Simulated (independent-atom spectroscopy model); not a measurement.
**Photoelectron survey of NaZnAs**

Material: NaZnAs, density 4.494 g/cm³ (from a DFT-relaxed cell). Simulated survey. Each area is atoms × Dirac-Hartree-Slater cross section × dipole angular factor (unpolarised light) × TPP-2M mean free path, with flat transmission and tabulated elemental binding energies, so there are no chemical shifts. The TPP-2M gap parameter is set to 0, which shortens the paths if the solid is an insulator. Listed are full shells bound by more than 14 eV, with kinetic energy above 150 eV and area above 1 % of the strongest (a doublet is listed only if both partners pass the cuts on binding and kinetic energy, and then whole if its stronger partner passes 1 %); Auger lines and the 2s levels of N, O and F are left out, and shallow levels are bands in real solids.

Conditions: photon energy 1486.7 eV, 90° between source and analyser.

```
binding energy (eV)  assignment  relative intensity
               30.5       Na 2p                 2.1
               41.7       As 3d                20.8
               63.5       Na 2s                 5.7
               88.6    Zn 3p3/2                23.0
               91.4    Zn 3p1/2                11.9
              139.8       Zn 3s                13.5
              141.2    As 3p3/2                32.3
              146.2    As 3p1/2                16.7
              204.7       As 3s                16.6
             1021.8    Zn 2p3/2               100.0
             1044.9    Zn 2p1/2                49.6
             1070.8       Na 1s                47.3
             1196.2       Zn 2s                25.4
```

Q: How do the shares of the listed intensity compare with the atomic fractions?

A: Zn: 61.2 % of the intensity, 33.3 % of the atoms; As: 23.6 % of the intensity, 33.3 % of the atoms; Na: 15.1 % of the intensity, 33.3 % of the atoms. Subshell cross sections and mean free paths differ from peak to peak.
